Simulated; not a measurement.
**GaAs: band edges up the ladder**

The task, for GaAs: read the levels at named points of the zone under several functionals.

Computed with an electronic-structure code (DFT PBEsol, scalar-relativistic, plane waves, PAW, unless a step's input says otherwise).

That is the level of the relaxation; later steps name their own.

1 further run of the same task is left out (set aside as unsound or not needed).

**Measured values to compare with.**

From “Evidence of valence band perturbations in GaAsN/GaAs(001): A combined variable-angle spectroscopic ellipsometry and modulated photoreflectance investigation”, 2008, arxiv:0805.2212, for a bulk crystal of GaAs at 300 K: band gap 1.418 ± 0.005 eV (direct).

The results are compared with them further down.

### Step 1. The starting structure

The structure is cubic, space group F-43m (No. 216). Conventional cell: a = 5.658 Å, b = 5.658 Å, c = 5.658 Å, α = 90.00°, β = 90.00°, γ = 90.00°. Around Ga (site symmetry -43m) lie 4 As at 2.45 Å. As (site symmetry -43m) is surrounded by 4 Ga at 2.45 Å.

Coordinates:

```cif
data_structure
_symmetry_space_group_name_H-M 'F-43m'
_symmetry_Int_Tables_number 216
_cell_length_a 5.6583
_cell_length_b 5.6583
_cell_length_c 5.6583
_cell_angle_alpha 90.000
_cell_angle_beta 90.000
_cell_angle_gamma 90.000
_cell_volume 181.16
loop_
_atom_site_label
_atom_site_type_symbol
_atom_site_symmetry_multiplicity
_atom_site_Wyckoff_symbol
_atom_site_fract_x
_atom_site_fract_y
_atom_site_fract_z
_atom_site_occupancy
Ga1 Ga 4 a 0.00000 0.00000 0.00000 1
As1 As 4 d 0.25000 0.25000 0.75000 1
```

This cell was relaxed beforehand with the same method: volume 22.64 Å³/atom, gap on the mesh 0.42 eV.

### Step 2. Band edges over the whole zone

Contents of input.yaml:

```yaml
crystal:
  lattice:
    - [0.0, 2.8291375006, 2.8291375006]
    - [2.8291375006, 0.0, 2.8291375006]
    - [2.8291375006, 2.8291375006, 0.0]
  atoms:
    - { symbol: Ga, position: [0.0, 0.0, 0.0] }
    - { symbol: As, position: [0.25, 0.25, 0.25] }
basis:
  ecutwfc: 420
kpoints:
  mp_grid: { grid: [12, 12, 12] }
  band_path: { path: [VBM, CBM], npoints: 2 }
hamiltonian:
  xc: pbesol
scf:
  occupations: { method: gaussian, width: 0.02 }
output:
  forces: true
  stress: true
  eigenvalues: true
```

Command:

```console
dft run input.yaml --threads 1 --pin off --max-ram 2560MiB --backend cpu --events-out ev --progress --plain --runs-dir out
```

Standard output (excerpt; [...] marks lines left out):

```text
Warning: RAYON_NUM_THREADS=1 ignored (pool sized by the plan → 1); use --threads N
[...]
Pseudopotentials: kind: paw
Pseudopotential: Ga, paw, valence charge 13, recommended cutoff 420 eV (normal), Ga.paw
Pseudopotential: As, paw, valence charge 15, recommended cutoff 420 eV (normal), As.paw
Functional definition: PBEsol
[...]
Crystal: 2 atoms, lattice volume = 45.289 Å³
Basis set: ecut = 420 eV, 893 PW (Γ), exchange–correlation on 54×54×54 points (8 copies of the dense FFT grid, shifted against one another)
Bands: 18, of which v1, the nominal top of the filled ones, is band 14 counted from 1 (13 counted from 0)
Symmetry: 24 space group operations
Space group: F-43m (ITA 216), of the structure as read, at distance tolerance 3.6e-5 Å
k-points: 72 of 1728 (time reversal used)
[...]
SCF iter   1: F=—  HF=-8556.862996 eV  |F-HF|=—  |Δ(HF+E_count)|=         —  Δρ=3.42e-3  dr2=8.41e-3  ethr=1.77e-3  ⟨swp⟩=6.0  Hψ=6055  notcnv=0
[...]
SCF iter   6: F=-8556.859907 eV  HF=-8556.859907 eV  |F-HF|=1.84e-10  |Δ(HF+E_count)|=   3.38e-7  Δρ=3.49e-6  dr2=3.75e-9  ethr=3.57e-10  ⟨swp⟩=5.0  Hψ=5397  notcnv=0
[...]
NSCF: frozen V_eff on 16 k-points
NSCF: frozen V_eff on 16 k-points
NSCF: frozen V_eff on 16 k-points
NSCF: frozen V_eff on 9 k-points
NSCF: frozen V_eff on 5 k-points
NSCF: frozen V_eff on 2 k-points
NSCF: frozen V_eff on 2 k-points
NSCF: frozen V_eff on 2 k-points
NSCF: frozen V_eff on 2 k-points
NSCF: frozen V_eff on 2 k-points
NSCF: frozen V_eff on 2 k-points
NSCF: frozen V_eff on 3 k-points
SCF converged after 6 iterations
Free energy (F): -8556.859907 eV
[...]
E sigma→0 (E₀):  -8556.859907 eV
Fermi energy:    8.228697 eV
[...]
--- Forces (eV/Å), atoms counted from 1 ---
  atom   1  Ga     0.00000000    -0.00000000    -0.00000000
  atom   2  As    -0.00000000    -0.00000000     0.00000000
[...]
--- Stress (GPa, compression-positive) ---
        0.037752      -0.000000      -0.000000
       -0.000000       0.037752       0.000000
       -0.000000       0.000000       0.037752
  P = ⅓ Tr σ = 0.0378 GPa (0.378 kbar)
--- Band table (eV; the first three rows and the last of 72) ---
  k-point 0: bands = ["-27.1515", "-27.1515", "-27.1515", "-27.1416", "-27.1416", "-6.7615", "-6.7615", "-6.7615", "-6.6827", "-6.6827", "-4.7188", "8.0161", "8.0161", "8.0161", "8.4403", "11.7168", "11.7168", "11.7168"]
[...]
```

It took 4.7 s on 1 thread of Intel Xeon 6975P-C (Granite Rapids), shared host; peak memory 0.42 GiB.

### Step 3. The run at PBEsol

input.yaml: that of step 2 with these lines changed.

```diff
@@ -12,3 +12,11 @@
   mp_grid: { grid: [12, 12, 12] }
-  band_path: { path: [VBM, CBM], npoints: 2 }
+  band_path:
+    path:
+      - [0.0, 0.0, 0.0]
+      - [-0.5, -0.5, 0.0]
+      - [-0.375, -0.375, 0.25]
+      - [-0.375, 0.0, 0.375]
+      - [0.0, 0.0, 0.5]
+      - [-0.5, -0.25, 0.25]
+    npoints: 1
 hamiltonian:
@@ -17,2 +25,3 @@
   occupations: { method: gaussian, width: 0.02 }
+  n_extra_bands: 4
 output:
@@ -21 +30,5 @@
   eigenvalues: true
+  write_density: true
+  write_potential: true
+  elf: true
+  volumetric_format: npy
```

Command:

```console
dft run input.yaml --threads 1 --pin off --max-ram 2560MiB --backend cpu --events-out ev --progress --plain --runs-dir out
```

Standard output (excerpt; [...] marks lines left out):

```text
Warning: RAYON_NUM_THREADS=1 ignored (pool sized by the plan → 1); use --threads N
scf.n_extra_bands = 4 over 14 filled bands (N_el = 28.0): the run solves 18 bands
[...]
[... 4 set-up lines as earlier in the session ...]
[...]
Crystal: 2 atoms, lattice volume = 45.289 Å³
Basis set: ecut = 420 eV, 893 PW (Γ), exchange–correlation on 54×54×54 points (8 copies of the dense FFT grid, shifted against one another)
Bands: 18, of which v1, the nominal top of the filled ones, is band 14 counted from 1 (13 counted from 0)
[... 2 set-up lines as earlier in the session ...]
k-points: 72 of 1728 (time reversal used)
[...]
SCF iter   1: F=—  HF=-8556.862996 eV  |F-HF|=—  |Δ(HF+E_count)|=         —  Δρ=3.42e-3  dr2=8.41e-3  ethr=1.77e-3  ⟨swp⟩=6.0  Hψ=6055  notcnv=0
[...]
SCF iter   6: F=-8556.859907 eV  HF=-8556.859907 eV  |F-HF|=1.80e-10  |Δ(HF+E_count)|=   3.38e-7  Δρ=3.48e-6  dr2=3.75e-9  ethr=3.57e-10  ⟨swp⟩=8.9  Hψ=8402  notcnv=0
[...]
NSCF: frozen V_eff on 6 k-points
SCF converged after 6 iterations
Free energy (F): -8556.859907 eV
[...]
E sigma→0 (E₀):  -8556.859907 eV
Fermi energy:    8.228697 eV
[...]
--- Forces (eV/Å), atoms counted from 1 ---
  atom   1  Ga     0.00000000    -0.00000000    -0.00000000
  atom   2  As    -0.00000000    -0.00000000    -0.00000000
[...]
--- Stress (GPa, compression-positive) ---
        0.037754      -0.000000       0.000000
        0.000000       0.037754       0.000000
       -0.000000       0.000000       0.037754
  P = ⅓ Tr σ = 0.0378 GPa (0.378 kbar)
--- Band table (eV; the first three rows and the last of 72) ---
  k-point 0: bands = ["-27.1515", "-27.1515", "-27.1515", "-27.1416", "-27.1416", "-6.7615", "-6.7615", "-6.7615", "-6.6827", "-6.6827", "-4.7188", "8.0161", "8.0161", "8.0161", "8.4403", "11.7168", "11.7168", "11.7168"]
[...]
```

It took 3.6 s on 1 thread of Intel Xeon 6975P-C (Granite Rapids), shared host; peak memory 0.43 GiB.

Levels at named points, in eV from the top of the last band filled by count:

| point | band 12 | band 13 | band 14 | band 15 | band 16 | band 17 |
| --- | --- | --- | --- | --- | --- | --- |
| Γ | 0.00 | 0.00 | 0.00 | 0.42 | 3.70 | 3.70 |
| X | -6.82 | -2.68 | -2.68 | 1.36 | 1.58 | 10.11 |
| U | -6.64 | -3.88 | -2.26 | 1.88 | 4.57 | 7.87 |
| K | -6.64 | -3.88 | -2.26 | 1.88 | 4.57 | 7.87 |
| L | -6.66 | -1.14 | -1.14 | 0.92 | 4.59 | 4.59 |
| W | -6.64 | -3.56 | -3.36 | 4.58 | 4.63 | 5.34 |

### Step 4. The run at r2SCAN

input.yaml: that of step 3 with these lines changed.

```diff
@@ -9,3 +9,3 @@
 basis:
-  ecutwfc: 420
+  ecutwfc: 500
 kpoints:
@@ -22,3 +22,3 @@
 hamiltonian:
-  xc: pbesol
+  xc: r2scan
 scf:
@@ -30,5 +30 @@
   eigenvalues: true
-  write_density: true
-  write_potential: true
-  elf: true
-  volumetric_format: npy
```

Command:

```console
dft run input.yaml --threads 1 --pin off --max-ram 2560MiB --backend cpu --events-out ev --progress --plain --runs-dir out
```

Standard output:

```text
Warning: RAYON_NUM_THREADS=1 ignored (pool sized by the plan → 1); use --threads N
scf.n_extra_bands = 4 over 14 filled bands (N_el = 28.0): the run solves 18 bands
Engine: dft, x86_64-unknown-linux-gnu
[... 1 set-up line as earlier in the session ...]
Pseudopotential: Ga, paw, valence charge 13, recommended cutoff 500 eV (meta_gga), Ga.paw
Pseudopotential: As, paw, valence charge 15, recommended cutoff 500 eV (meta_gga), As.paw
Functional definition: r2SCAN
  parameter k0 = 0.174
  parameter k1 = 0.065
  parameter a1 = 4.9479
  exchange = r2scan_x(k0 = k0, k1 = k1, a1 = a1)
  correlation = r2scan_c
Crystal: 2 atoms, lattice volume = 45.289 Å³
Basis set: ecut = 500 eV, 1139 PW (Γ), exchange–correlation on 120×120×120 points (64 copies of the dense FFT grid, shifted against one another)
Bands: 18, of which v1, the nominal top of the filled ones, is band 14 counted from 1 (13 counted from 0)
[... 2 set-up lines as earlier in the session ...]
k-points: 72 of 1728 (time reversal used)
Non-local potential: Ga, projectors of the file, l = 0: 2, l = 1: 2, l = 2: 3, l = 3: 1
Non-local potential: As, projectors of the file, l = 0: 2, l = 1: 2, l = 2: 3, l = 3: 1
PAW form: soft (Blöchl's): semilocal exchange-correlation on the pseudo side does not see the compensation charge
PAW frozen core: Ga, regenerated for the run's functional (the file was generated under x = pbe(κ = 0.804, μ = 0.2195149727645171), c = pbe(β = 0.06672455060314922))
PAW frozen core: As, regenerated for the run's functional (the file was generated under x = pbe(κ = 0.804, μ = 0.2195149727645171), c = pbe(β = 0.06672455060314922))
PAW one-centre angular grid: Ga, 590 points (default); XC on 160 Gauss nodes
PAW one-centre angular grid: As, 590 points (default); XC on 160 Gauss nodes
Initial density: superposition of atomic densities (neutral atoms: chi_scale 0, normalization atom), corrected by the library's trained network
Initial wavefunctions: pseudopotential atomic-orbital guess
Functional: x = r2scan, c = r2scan; τ floored in thin density (d = 2e-4 eV/Å³)
SCF iter   1: F=—  HF=-8655.748294 eV  |F-HF|=—  |Δ(HF+E_count)|=         —  Δρ=7.89e-3  dr2=1.07e-2  dr2_τ=4.37e-3  ethr=1.77e-3  ⟨swp⟩=6.0  Hψ=6128  notcnv=0
preconditioner: auto → none  [insulator: Δε(μ)=0.930 eV  Ē_g=16.327 eV  σ=0.020 eV  W_gap=1.00  n_scr=14 (ndim 8)  ℏωp=23.4 eV  f_vac=0.092  D(μ)=0.00/eV (n_scr^D=0)  ε∞_Penn≈3.1]
SCF iter   2: F=—  HF=-8655.757934 eV  |F-HF|=—  |Δ(HF+E_count)|=   9.64e-3  Δρ=1.63e-3  dr2=1.38e-3  dr2_τ=3.68e-5  ethr=3.81e-5  ⟨swp⟩=2.9  Hψ=3365  notcnv=0
SCF iter   3: F=—  HF=-8655.757535 eV  |F-HF|=—  |Δ(HF+E_count)|=   3.99e-4  Δρ=1.52e-3  dr2=3.85e-4  dr2_τ=3.25e-6  ethr=4.94e-6  ⟨swp⟩=2.0  Hψ=2232  notcnv=0
SCF iter   4: F=—  HF=-8655.757729 eV  |F-HF|=—  |Δ(HF+E_count)|=   1.94e-4  Δρ=2.80e-4  dr2=2.31e-5  dr2_τ=4.88e-7  ethr=1.37e-6  ⟨swp⟩=3.0  Hψ=2388  notcnv=0
SCF iter   5: F=—  HF=-8655.757718 eV  |F-HF|=—  |Δ(HF+E_count)|=   1.14e-5  Δρ=4.62e-5  dr2=1.22e-6  dr2_τ=1.16e-8  ethr=8.26e-8  ⟨swp⟩=2.0  Hψ=2304  notcnv=0
SCF iter   6: F=-8655.757717 eV  HF=-8655.757717 eV  |F-HF|=3.72e-9  |Δ(HF+E_count)|=   4.19e-7  Δρ=1.03e-5  dr2=3.75e-8  dr2_τ=1.58e-9  ethr=3.57e-10  ⟨swp⟩=3.2  Hψ=5385  notcnv=0
SCF 1 converged in 6 iterations: F = -8655.757717 eV  dr2 = 3.75e-8
NSCF: frozen V_eff on 6 k-points
SCF converged after 6 iterations
Free energy (F): -8655.757717 eV
Harris-Foulkes:  -8655.757717 eV  (|F-HF|=3.72e-9)
Internal energy: -8655.757717 eV  (E = F + TS)
E sigma→0 (E₀):  -8655.757717 eV
Fermi energy:    8.401690 eV
--- Per-component energies (eV) ---
  E_band       = -331.928672
  E_kinetic    = 218.540760
  E_local      = -3922.698974  (includes V_loc(G=0)·N_el)
  E_nonlocal   = -242.922280
  E_hartree    = 1978.562175
  E_xc         = -136.617721
  E_vxc        = -143.929355  (∫ρ·V_xc dr)
  E_paw        = -3851.965428  (= ΣΔE_a)
  E_vpaw       = -205.552123  (= ΣTr[D̂ρ^β])
  E_aug_tail   = -0.000042  (compensation charges beyond the density's cutoff)
  E_vtau       = 7.517000  (kinetic-family band-sum trace: ∫τ·v_τ [+ j·A + Jᵃ·Aᵃ] dr)
  E_ewald      = -2696.545729
  E_core_change = -2.110478  (= ΣΔE_core)
  E_smearing   = -0.000000  (= −TS)
  E_closure    = -0.000000  (closes the sum)
  Σ components = -8655.757717   (vs F -8655.757717, Δ=0.00e0)
--- Forces (eV/Å), atoms counted from 1 ---
  atom   1  Ga     0.00000000    -0.00000000    -0.00000000
  atom   2  As    -0.00000000    -0.00000000    -0.00000000
  max |Σ_I F_I| component: 1.53e-16 eV/Å
--- Stress (GPa, compression-positive) ---
        0.334372       0.000000      -0.000000
       -0.000000       0.334372       0.000000
       -0.000000       0.000000       0.334372
  P = ⅓ Tr σ = 0.3344 GPa (3.344 kbar)
--- Band table (eV; the first three rows and the last of 72) ---
  k-point 0: bands = ["-27.8844", "-27.8844", "-27.8844", "-27.8720", "-27.8720", "-7.3205", "-7.3205", "-7.3205", "-7.2320", "-7.2320", "-5.2872", "7.9033", "7.9033", "7.9033", "8.8996", "11.9533", "11.9533", "11.9533"]
  k-point 1: bands = ["-27.8844", "-27.8844", "-27.8844", "-27.8719", "-27.8719", "-7.3277", "-7.3188", "-7.3188", "-7.2322", "-7.2322", "-5.2010", "6.7729", "7.7875", "7.7875", "9.6446", "12.1278", "12.1278", "12.1350"]
  k-point 2: bands = ["-27.8844", "-27.8842", "-27.8842", "-27.8719", "-27.8719", "-7.3462", "-7.3142", "-7.3142", "-7.2322", "-7.2322", "-4.9505", "5.2138", "7.5132", "7.5132", "9.9200", "12.5208", "12.5208", "13.0065"]
  k-point 71: bands = ["-27.8841", "-27.8836", "-27.8824", "-27.8721", "-27.8712", "-7.4300", "-7.2857", "-7.2726", "-7.2435", "-7.2280", "-2.6116", "1.1263", "4.2730", "4.4813", "12.9253", "12.9729", "13.8143", "14.3954"]
```

Wall time 7.7 s (1 thread of Intel Xeon 6975P-C (Granite Rapids), shared host); peak memory 0.55 GiB.

Levels at named points, in eV from the top of the last band filled by count:

| point | band 12 | band 13 | band 14 | band 15 | band 16 | band 17 |
| --- | --- | --- | --- | --- | --- | --- |
| Γ | 0.00 | 0.00 | 0.00 | 1.00 | 4.05 | 4.05 |
| X | -6.97 | -2.77 | -2.77 | 1.77 | 1.96 | 10.86 |
| U | -6.78 | -3.96 | -2.33 | 2.28 | 5.03 | 8.54 |
| K | -6.78 | -3.96 | -2.33 | 2.28 | 5.03 | 8.54 |
| L | -6.80 | -1.18 | -1.18 | 1.37 | 5.00 | 5.00 |
| W | -6.78 | -3.63 | -3.42 | 5.02 | 5.07 | 5.91 |

### Step 5. Levels with PBEsol, spin-orbit coupling

input.yaml: that of step 4 with these lines changed.

```diff
@@ -9,3 +9,3 @@
 basis:
-  ecutwfc: 500
+  ecutwfc: 420
 kpoints:
@@ -22,9 +22,10 @@
 hamiltonian:
-  xc: r2scan
+  xc: pbesol
 scf:
   occupations: { method: gaussian, width: 0.02 }
-  n_extra_bands: 4
+  n_extra_bands: 8
 output:
-  forces: true
-  stress: true
   eigenvalues: true
+magnetization:
+  noncollinear: true
+  spin_orbit: true
```

Command:

```console
dft run input.yaml --threads 1 --pin off --max-ram 2560MiB --backend cpu --events-out ev --progress --plain --runs-dir out
```

Standard output (excerpt; [...] marks lines left out):

```text
Warning: RAYON_NUM_THREADS=1 ignored (pool sized by the plan → 1); use --threads N
scf.n_extra_bands = 8 over 28 filled bands (N_el = 28.0): the run solves 36 bands
[...]
Pseudopotentials: kind: paw_fr
Pseudopotential: Ga, paw_fr, valence charge 13, recommended cutoff 420 eV (normal), Ga.paw#standard-fr
Pseudopotential: As, paw_fr, valence charge 15, recommended cutoff 420 eV (normal), As.paw#standard-fr
[... 1 set-up line as earlier in the session ...]
[...]
non-collinear run that drives no moment, with spin-orbit: no starting moment large enough to seed its density (crystal.atoms[].spin), no starting occupations that ask for one, no magnetisation constraint and no magnetic field, so the semilocal B_xc is pinned to zero
Crystal: 2 atoms, lattice volume = 45.289 Å³
Basis set: ecut = 420 eV, 893 PW (Γ)
Bands: 36, of which v1, the nominal top of the filled ones, is band 28 counted from 1 (27 counted from 0)
[...]
k-points: 72 of 1728 (time reversal used)
Projection manifold: j_resolved (fully-relativistic pseudo-atomic orbitals)
[...]
SCF iter   1: F=—  HF=-8557.155728 eV  |F-HF|=—  |Δ(HF+E_count)|=         —  Δρ=3.77e-2  dr2=4.02e-1  dr2_m=0.00e0 (ungated)  ethr=3.10e-3  |M|=0.00e0 ∫|m|=0.00e0 μB  |m|>n=0.0e0 m-floor=0.0e0 τ_xc=0.0e0  β_m=0.30  ⟨swp⟩=7.2  Hψ=12142  notcnv=0
[...]
SCF iter   8: F=-8557.057401 eV  HF=-8557.057401 eV  |F-HF|=8.13e-10  |Δ(HF+E_count)|=   4.20e-8  Δρ=2.25e-6  dr2=1.54e-9  dr2_m=0.00e0 (ungated)  ethr=3.01e-10  |M|=0.00e0 ∫|m|=0.00e0 μB  |m|>n=0.0e0 m-floor=0.0e0 τ_xc=0.0e0  ⟨swp⟩=3.7  Hψ=6607  notcnv=0
[...]
NSCF: frozen V_eff on 6 k-points
SCF converged after 8 iterations
Magnetization: |M| = 0.0000 μB,  M = (+0.0000, +0.0000, +0.0000) μB
Absolute magnetization: 0.0000 μB (∫|m|)
  site 0: m = (+0.0000, +0.0000, +0.0000) μB, |m| = 0.0000 μB  (R = 1.01 Å)
  site 1: m = (+0.0000, +0.0000, +0.0000) μB, |m| = 0.0000 μB  (R = 1.01 Å)
Free energy (F): -8557.057401 eV
[...]
E sigma→0 (E₀):  -8557.057401 eV
Fermi energy:    8.284713 eV
[...]
--- Band table (eV; the first three rows and the last of 72) ---
[...]
```

It took 15 s on 1 thread of Intel Xeon 6975P-C (Granite Rapids), shared host; peak memory 0.61 GiB.

Levels at named points, in eV from the top of the last band filled by count:

| point | band 26 | band 27 | band 28 | band 29 | band 30 | band 31 |
| --- | --- | --- | --- | --- | --- | --- |
| Γ | 0.00 | 0.00 | 0.00 | 0.32 | 0.32 | 3.46 |
| X | -2.84 | -2.75 | -2.75 | 1.25 | 1.25 | 1.47 |
| U | -3.97 | -2.38 | -2.37 | 1.76 | 1.77 | 4.42 |
| K | -3.97 | -2.38 | -2.37 | 1.76 | 1.77 | 4.42 |
| L | -1.36 | -1.15 | -1.15 | 0.81 | 0.81 | 4.44 |
| W | -3.61 | -3.49 | -3.45 | 4.35 | 4.52 | 4.55 |

### Step 6. The ladder

| level | k mesh | gap (eV) | least direct gap (eV) | top at | bottom at | CPU time (s) |
| --- | --- | --- | --- | --- | --- | --- |
| PBEsol | 12×12×12 | 0.42 | 0.42 | Γ | Γ | 3.6 |
| r2SCAN | 12×12×12 | 1.00 | 1.00 | Γ | Γ | 7.7 |
| PBEsol, spin-orbit coupling | 12×12×12 | 0.32 | 0.32 | Γ | Γ | 15 |

Gaps are by band count over the mesh and the named points; a gap of 0 means that the bands overlap or touch.

### Step 7. Results

| quantity | value |
| --- | --- |
| gap, PBEsol | 0.42 eV, direct |
| gap, r2SCAN | 1.00 eV, direct |
| gap, PBEsol, spin-orbit coupling | 0.32 eV, direct |

What this shows: The gap runs from 0.32 eV (PBEsol, spin-orbit coupling) to 1.00 eV (r2SCAN). PBEsol, spin-orbit coupling took about 4.2 times the CPU time of PBEsol, on unlike meshes where the table says so. Measured gap of GaAs: 1.418 eV (direct; 300 K; “Evidence of valence band perturbations in GaAsN/GaAs(001): A combined variable-angle spectroscopic ellipsometry and modulated photoreflectance investigation”, 2008, arxiv:0805.2212). This calculation gives 1.00 eV (-0.42 eV). 3 values of this kind are on record (1.412 to 1.51 eV); this one was drawn at random among those near their median, those with a stated uncertainty first. That is r2SCAN, the nearest rung, at the geometry relaxed with PBEsol, without temperature or excitons.

These are semilocal Kohn-Sham gaps, which aren't the measured quantity. Such gaps usually fall short of the measured ones.
